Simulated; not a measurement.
How Zr2Ni stores the work of compression

The calculation used DFT PBEsol, scalar-relativistic, plane waves, PAW. (420 eV cutoff, 10×10×10 k-mesh, Gaussian smearing of 0.10 eV, no spin polarisation)

Reference structure (relaxed):

```yaml
crystal:
  lattice:
    - [-3.21064, 3.21064, 2.57373]
    - [3.21064, -3.21064, 2.57373]
    - [3.21064, 3.21064, -2.57373]
  atoms:
    - { symbol: Zr, position: [0.16311, 0.66311, 0.82622] }
    - { symbol: Zr, position: [0.66311, 0.83689, 0.50000] }
    - { symbol: Zr, position: [0.83689, 0.33689, 0.17378] }
    - { symbol: Zr, position: [0.33689, 0.16311, 0.50000] }
    - { symbol: Ni, position: [0.75000, 0.75000, 0.00000] }
    - { symbol: Ni, position: [0.25000, 0.25000, 0.00000] }
```

Cell and atoms were relaxed at each target pressure within the start's symmetry (I4/mcm), at zero temperature; other phases can be more stable under pressure. H = E + PV with P the target; E is the free energy at the smearing used, whose derivative the pressure is, per atom and counted from zero pressure. Spin polarisation was left out, and a magnetic state may lie lower.

```
P (GPa) V (Å³/atom) E − E0 (meV) H − H0 (meV)
      0       17.687           0.0           0.0
      1       17.551           0.4         110.0
      4       17.175           6.3         435.1
     12       16.329          47.9        1270.9
     25       15.277         167.4        2551.2
     50       13.876         487.8        4818.3
     90       12.444        1100.2        8090.3
```

Thermodynamics gives dH/dP = V along a relaxed path. Integrate V over P by the trapezoid rule and compare with the computed enthalpies.

With 1 eV/Å³ = 160.22 GPa, each step adds the mean volume times ΔP / 160.22:
```csv
P (GPa),∫V dP (meV),H − H0 (meV),difference (meV)
1,110.0,110.0,0.0
4,435.1,435.1,0.0
12,1271.6,1270.9,0.7
25,2553.8,2551.2,2.6
50,4828.3,4818.3,10.1
90,8113.8,8090.3,23.6
```

V(P) curves upward, so the trapezoid rule runs high; integrating a smooth curve through the same points (P as a polynomial of degree 4 in ln V) puts that excess at about 24.7 meV at 90 GPa, against the 23.6 meV found.

At 90 GPa, how much of the enthalpy change is stored energy and how much is the PV term?

E rises by 1100 meV/atom and PV is 90 × 12.444 / 160.22 = 6990 meV/atom, so PV makes 86 % of ΔH. So between rival structures at high pressure a small difference in volume can outweigh the difference in energy: 1 % of this volume is worth 69.9 meV/atom at this pressure.

What bulk modulus do the lowest pressures give?

From the pressures that the runs reached, -1.02 GPa (17.827 Å³) and 1.01 GPa (17.551 Å³), B = −ΔP/Δln V = 2.03 / 0.0156 = 130 GPa, a mean over that range.

Time and hardware: 8 of the runs behind this (inputs of 6 atoms) took 2.4 to 6.9 min of wall time each (median 2.8 min), on one thread of Arm Neoverse N1 or Arm Neoverse V1. Of these: PBEsol cell relaxation, 6.9 min. Launch command: `dft run input.yaml --threads 1 --pin off --max-ram 2560MiB --backend cpu --events-out ev --progress --plain --runs-dir out`. The hosts were shared, and the program was a development build.
